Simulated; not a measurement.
BN: the effect of functional

BN:

```
N B
1.0
     2.52465    0.00000    0.00000
    -1.25497    2.19064    0.00000
    -0.63484   -1.09532    3.04256
N B
1 1
Direct
  0.66851 0.33238 0.98500
  0.97964 0.98350 0.00181
```

The cell comes from a database or a generator and needn't be the stable form of this composition.

The cell isn't the ideal one: volume scaled by 1.02.

Alike in all runs:

```yaml
Program: an electronic-structure code
Task: single point
Potentials_or_basis: all-electron LAPW, scalar-relativistic
Basis_error_allowed: 0.001 eV/atom
k_mesh: 13 × 13 × 9
Occupations: fermi-dirac, width 0.05 eV
Spin: no spin polarisation
```

| functional | cutoff | gap on the mesh (eV) | pressure (GPa) | largest force (eV/Å) |
| --- | --- | --- | --- | --- |
| LDA | 554 eV (chosen from the basis error) | ? | ? | ? |
| PBEsol | 552 eV (chosen from the basis error) | 2.72 | -3.6 | 2.62 |
| r2SCAN | 552 eV (chosen from the basis error) | 3.29 | -4.5 | 2.62 |

**Question.** What does the run with functional LDA give?

**Answer.** gap on the mesh 2.65 eV; pressure -8.8 GPa; largest force 2.59 eV/Å.

Caveats: an odd mesh through Γ misses points on the zone boundary, where band edges often lie; forces of over 1 eV/Å show positions far from the minimum, so gaps and moduli don't describe the material at rest.

Wall-clock times with 2 atoms in the input: PBEsol single point, 3.6 min; LDA single point, 3.6 min; r2SCAN single point, 3.6 min. They ran on one thread of Arm Neoverse N1. Launch command: `dft run input.yaml --threads 1 --pin off --max-ram 3072MiB --backend cpu --events-out ev --progress --plain --runs-dir out`. This isn't a like-for-like benchmark. The hosts were shared, so the times are rough. The program was a development build.
